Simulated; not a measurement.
Random displacements in SiO$_{2}$

Method: DFT r2SCAN, scalar-relativistic, plane waves, PAW. The runs took a 500 eV cutoff, a Γ-centred 8×8×8 mesh and Gaussian smearing (0.05 eV). No spin polarisation. Energies are free energies at this smearing, counted from the undisturbed cell; pressure is positive in compression.

Zero of the scan (as given, not relaxed at this level; this form isn't the usual structure):

```xyz
6
Lattice="-2.3740 2.3740 3.7440 2.3740 -2.3740 3.7440 2.3740 2.3740 -3.7440" Properties=species:S:1:pos:R:3 pbc="T T T"
Si    0.0000    0.0000    0.0000
Si    0.0000    2.3740    1.8720
O     1.1870    2.9599    2.8080
O     0.5858    1.1870    0.9360
O    -1.1870    1.7882    2.8080
O    -0.5858    3.5611    0.9360
```

After a displacement of all atoms with no net shift and a strain of the cell, the run gives ΔE = 448.5 meV/atom; stress (xx, yy, zz, yz, xz, xy; compression positive) (64.84, 44.59, 54.13, 7.41, 8.44, 16.62) GPa; gap on the mesh 7.59 eV.

```
atom Fx (eV/Å) Fy Fz
 Si1      0.308  -2.481  -0.520
 Si2     -2.326  -0.155  -8.327
  O3      5.237   5.261   3.913
  O4      3.629   2.648   1.646
  O5     -4.568  -3.820   2.765
  O6     -2.280  -1.453   0.523
```

Which displacements (Å, in the unstrained cell) and strain were applied?

| atom | ux | uy | uz |
| --- | --- | --- | --- |
| Si1 | 0.00 | 0.00 | -0.01 |
| Si2 | 0.00 | 0.00 | 0.03 |
| O3 | -0.05 | 0.00 | 0.02 |
| O4 | 0.00 | -0.02 | 0.01 |
| O5 | 0.03 | -0.01 | -0.04 |
| O6 | 0.02 | 0.02 | 0.00 |
Strain (Voigt, engineering shear): (-0.0873, -0.0418, -0.0671, -0.0277, -0.0182, -0.0231).

Cost: 1 run of about 1.5 core-minutes, on Arm Neoverse V1 (shared hosts).